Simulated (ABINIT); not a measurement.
Input of an ABINIT 10.8.3 (patched build) run:

The input run.abi:

```
pp_dirpath "./"
pseudos "Ca.upf, F.upf"

acell 7.2985328152 7.2985328152 7.2985328152
rprim
     0.0000000000     0.7071067812     0.7071067812
     0.7071067812     0.0000000000     0.7071067812
     0.7071067812     0.7071067812     0.0000000000
ntypat 2
znucl 20 9
natom 3
typat 1 2 2
xcart
     0.0000000000     0.0000000000     0.0000000000
     7.7412630695     7.7412630695     7.7412630695
     2.5804210232     2.5804210232     2.5804210232

ecut 35.0

kptopt 1
ngkpt 6 6 6
nshiftk 1
shiftk 0.0 0.0 0.0

ixc 11

nband 16
occopt 3
tsmear 0.00183747

nstep 100
tolvrs 1.0e-10

iomode 3
prtwf 0
prtden 0
prteig 0
prtebands 0
enunit 2
prtvol 2
```

Potentials or basis: PseudoDojo NC SR PBE v0.4.1 standard.

Command:

```sh
$ mpirun --bind-to none -np 4 abinit run.abi > log 2>&1
```

Q: What does it give for the band gap on the k mesh?

A: 7.33 eV, indirect (least direct gap 7.59 eV).

 A k mesh can miss the band edges.

Timing: a run of the PBE single point behind this (3 atoms in its input) took 8.3 s (wall time) on 4 MPI ranks of Arm Neoverse V1. The host was shared with other jobs, which can slow a run.
